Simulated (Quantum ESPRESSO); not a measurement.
Wanted: the native input for a Quantum ESPRESSO 7.5 run.

```yaml
Task: dielectric tensor
Functional: WC
Potentials_or_basis: PseudoDojo 0.4.1 SR PBE standard
Cutoff: 952 eV
Density_cutoff: 3810 eV
k_mesh: 6 × 6 × 4, shifted
Occupations: fermi-dirac, width 0.05 eV
Spin: no spin polarisation
Mixing_beta: 0.5
Most_SCF_iterations: 120
SCF_threshold: 8e-10 Ry
```

Crystal: InP.

```xyz
4
Lattice="4.1681 0.0000 0.0000 -2.0841 3.6097 0.0000 0.0000 0.0000 6.8400" Properties=species:S:1:pos:R:3 pbc="T T T"
In    0.0000    2.4065    0.0013
In    2.0841    1.2032    3.4213
P     0.0000    2.4065    2.5637
P     2.0841    1.2032    5.9837
```

Measurements of this composition are mostly on another form, of space group No. 216.

These files were run (other wordings do the same):

pw.in

```
&CONTROL
  calculation = 'scf'
  prefix = 'pwscf'
  outdir = './tmp'
  pseudo_dir = './pseudo'
  tprnfor = .true.
  tstress = .true.
  disk_io = 'low'
/
&SYSTEM
  ibrav = 0
  celldm(1) = 8
  nat = 4
  ntyp = 2
  ecutwfc = 70
  nbnd = 26
  input_dft = 'wc'
  occupations = 'smearing'
  smearing = 'fd'
  degauss = 0.00367493
/
&ELECTRONS
  conv_thr = 8d-10
  electron_maxstep = 120
  mixing_beta = 0.5
/
ATOMIC_SPECIES
In   114.8180 In.upf
P     30.9738 P.upf
CELL_PARAMETERS alat
  0.9845734489840   0.0000000000000   0.0000000000000
 -0.4922867244802   0.8526656187018   0.0000000000000
  0.0000000000000   0.0000000000000   1.6157134909325
ATOMIC_POSITIONS crystal
In     0.3333333333    0.6666666667    0.0001962500
In     0.6666666667    0.3333333333    0.5001962500
P      0.3333333333    0.6666666667    0.3748047500
P      0.6666666667    0.3333333333    0.8748047500
K_POINTS automatic
6 6 4 0 0 1
```

gamma.in

```
&CONTROL
  calculation = 'bands'
  prefix = 'pwscf'
  outdir = './tmp'
  pseudo_dir = './pseudo'
  disk_io = 'low'
  verbosity = 'high'
/
&SYSTEM
  ibrav = 0
  celldm(1) = 8
  nat = 4
  ntyp = 2
  ecutwfc = 70
  nbnd = 26
  input_dft = 'wc'
  occupations = 'smearing'
  smearing = 'fd'
  degauss = 0.00367493
/
&ELECTRONS
  conv_thr = 1d-08
  electron_maxstep = 120
  mixing_beta = 0.5
  diago_full_acc = .true.
  startingwfc = 'random'
/
ATOMIC_SPECIES
In   114.8180 In.upf
P     30.9738 P.upf
CELL_PARAMETERS alat
  0.9845734489840   0.0000000000000   0.0000000000000
 -0.4922867244802   0.8526656187018   0.0000000000000
  0.0000000000000   0.0000000000000   1.6157134909325
ATOMIC_POSITIONS crystal
In     0.3333333333    0.6666666667    0.0001962500
In     0.6666666667    0.3333333333    0.5001962500
P      0.3333333333    0.6666666667    0.3748047500
P      0.6666666667    0.3333333333    0.8748047500
K_POINTS crystal
1
0.0 0.0 0.0 1
```

scf2.in

```
&CONTROL
  calculation = 'scf'
  prefix = 'pwscf'
  outdir = './tmp'
  pseudo_dir = './pseudo'
  tprnfor = .true.
  tstress = .true.
  disk_io = 'low'
/
&SYSTEM
  ibrav = 0
  celldm(1) = 8
  nat = 4
  ntyp = 2
  ecutwfc = 70
  nbnd = 26
  input_dft = 'wc'
  occupations = 'fixed'
/
&ELECTRONS
  conv_thr = 1d-13
  electron_maxstep = 120
  mixing_beta = 0.5
  startingpot = 'file'
/
ATOMIC_SPECIES
In   114.8180 In.upf
P     30.9738 P.upf
CELL_PARAMETERS alat
  0.9845734489840   0.0000000000000   0.0000000000000
 -0.4922867244802   0.8526656187018   0.0000000000000
  0.0000000000000   0.0000000000000   1.6157134909325
ATOMIC_POSITIONS crystal
In     0.3333333333    0.6666666667    0.0001962500
In     0.6666666667    0.3333333333    0.5001962500
P      0.3333333333    0.6666666667    0.3748047500
P      0.6666666667    0.3333333333    0.8748047500
K_POINTS automatic
6 6 4 0 0 1
```

ph.in

```
dielectric of InP
&INPUTPH
  prefix = 'pwscf'
  outdir = './tmp'
  tr2_ph = 1d-18
  fildyn = 'dyn'
  niter_ph = 90
  alpha_mix(1) = 0.7
  epsil = .true.
  trans = .false.
  zeu = .true.
/
0.0000000000 0.0000000000 0.0000000000
```

Potentials or basis: PseudoDojo 0.4.1 SR PBE standard.

Command:

```bash
$ OMP_NUM_THREADS=1 pw.x -in pw.in > pw.out
$ OMP_NUM_THREADS=1 pw.x -in gamma.in > gamma.out
$ OMP_NUM_THREADS=1 pw.x -in scf2.in > scf2.out
$ OMP_NUM_THREADS=1 ph.x -in ph.in > ph.out
```

Results of the run:

```yaml
Pressure: -0.5 GPa
Electronic_dielectric_tensor_diagonal: 13.77, 13.77, 10.53
Born_charges_mean_of_the_diagonal: In +2.47; P -2.64 e
```

Caveat: the mesh is thin for the dielectric tensor, Born charges and intensities, which usually come out too large; the potentials were made for another functional, which shifts forces and pressure; the Born charges break their sum rule by 0.34 e, a sign of too thin a mesh.

It took 13 min on 1 thread of Arm Neoverse V1 (shared host), peak memory 0.14 GiB.
